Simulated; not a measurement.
# GdSi2Ni: Gd vacancy

All numbers are calculated (PBE, collinear spin, no spin-orbit coupling; PAW set soft_2, 420 eV, k-mesh 4×4×3 shifted by half a step), not measured.

The relaxed host crystal (no gap at this level of theory):

```yaml
crystal:
  lattice:
    - [2.02465, -8.20286, 0.00000]
    - [2.02465, 8.20286, 0.00000]
    - [0.00000, 0.00000, 4.00266]
  atoms:
    - { symbol: Gd, position: [0.89405, 0.10595, 0.75000] }
    - { symbol: Gd, position: [0.10595, 0.89405, 0.25000] }
    - { symbol: Ni, position: [0.67907, 0.32093, 0.75000] }
    - { symbol: Ni, position: [0.32093, 0.67907, 0.25000] }
    - { symbol: Si, position: [0.54031, 0.45969, 0.75000] }
    - { symbol: Si, position: [0.45969, 0.54031, 0.25000] }
    - { symbol: Si, position: [0.24965, 0.75035, 0.75000] }
    - { symbol: Si, position: [0.75035, 0.24965, 0.25000] }
```

Supercell of 16 atoms, rows of the matrix [[1,1,1],[1,1,-1],[0,1,0]] times the cell vectors; Gd vacancy at (0.894, 0.106, 0.750) in fractions of the cell above. Atoms are relaxed at the host's cell, from a start shaken by 0.03 Å near the defect. The cell loses 1 of its 4 Gd, so this is a heavily defective crystal.

Nearest atoms to the empty Gd site: in the perfect crystal Si 3.04 Å, Si 3.04 Å, Ni 3.09 Å, Ni 3.09 Å, Si 3.09 Å, Si 3.09 Å, Si 3.12 Å, Si 3.12 Å; relaxed Si 3.02 Å, Si 3.03 Å, Si 3.07 Å, Si 3.08 Å, Ni 3.08 Å, Ni 3.09 Å, Si 3.09 Å, Si 3.10 Å.

| charge | moment of the cell (μB) | gap of the cell on the mesh (eV) |
| --- | --- | --- |
| 0 | 21.08 | 0.00 |

At charge 0 the unpaired electrons sit on atoms with moments (μB): 3 Gd of 6.97.

Formation energy of the neutral defect: 4.44 eV, taking atoms from and to the elements' standard states (no corrections for gases), so it belongs to those chemical potentials alone.

Relaxed cell at charge 0:

```
GdSi2Ni V_Gd charge 0
1.0
     4.0493    0.0000    4.0027
     4.0493    0.0000   -4.0027
     2.0246    8.2029    0.0000
Gd Ni Si
3 4 8
Direct
  0.3184 0.5703 0.2140
  0.1793 0.9267 0.7842
  0.6747 0.4313 0.7841
  0.7125 0.9642 0.6432
  0.2109 0.4627 0.6456
  0.2836 0.0338 0.3593
  0.7820 0.5354 0.3592
  0.6438 0.8963 0.9212
  0.1426 0.3948 0.9220
  0.3516 0.1029 0.0838
  0.8517 0.6058 0.0836
  0.4984 0.7502 0.4974
  0.9984 0.2503 0.4978
  0.4988 0.2496 0.4974
  0.9978 0.7506 0.4973
```

Caveats: Gd without a U keeps its half-filled shell, but its 4f levels lie too near the Fermi level; open f or d shells may hold a state above the lowest; small supercell, so energies and levels can be off by tenths of an eV; one random start near the defect, so other minima are possible.

Wall times, where recorded: PBE single point (16 atoms), 9.7 s; PBE cell relaxation (8 atoms), 61 s; PBE relaxation (15 atoms), 73 s. They ran on 8 threads of Intel Xeon 6975P-C (Granite Rapids). Launch command: `dft run input.yaml --threads 8 --pin off --max-ram 14336MiB --backend cpu --events-out ev --progress --plain --runs-dir out`. Each time covers all that its run computed. The machines were shared, so the times are rough. The program was a development build.
